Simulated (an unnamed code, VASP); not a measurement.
**One calculation of Na2S, two programs**

```xyz
3
Lattice="-0.0173 3.2661 3.2297 3.3359 0.0415 3.1708 3.4299 3.3013 -0.0526" Properties=species:S:1:pos:R:3 pbc="T T T"
Na    1.6559    1.5846    1.6063
Na    5.0588    5.0167    4.7611
S     0.0338    0.0076   -0.0195
```

Change from the starting cell: all atoms moved at random, cell strained at random.

Alike in both runs: task single point; functional PBEsol; k mesh 8 × 8 × 8; occupations gaussian, width 0.02 eV; no spin polarisation.

```csv
,VASP,unnamed code
version,VASP 6.6.1,unnamed code
potentials or method,"VASP PAW PBE potentials, release 64 (Na_pv, S)","scalar-relativistic, plane waves, PAW"
plane-wave cutoff (eV),520,420
valence electrons in the cell,20,24
```

The unnamed code gave:

| Item | Value |
| --- | --- |
| gap on the k mesh at the Fermi level (eV) | 2.26 |
| least direct gap on the mesh (eV) | 2.26 |
| pressure (GPa) | -0.8 |
| largest component of the traceless stress (GPa) | 1.17 |
| rms of the force components (eV/Å) | 0.111 |

Task: Which values does VASP return?

Result: gap on the k mesh at the Fermi level (eV): 2.25; least direct gap on the mesh (eV): 2.25; pressure (GPa): -0.7; largest component of the traceless stress (GPa): 1.17; rms of the force components (eV/Å): 0.113.

Atom by atom the forces differ by 0.002 eV/Å (rms over components). The two sets of potentials don't hold the same shells in valence.

Caveats: the PAW data sets were made with another functional, which shifts forces and pressure a little (VASP). A k mesh can miss the band edges.
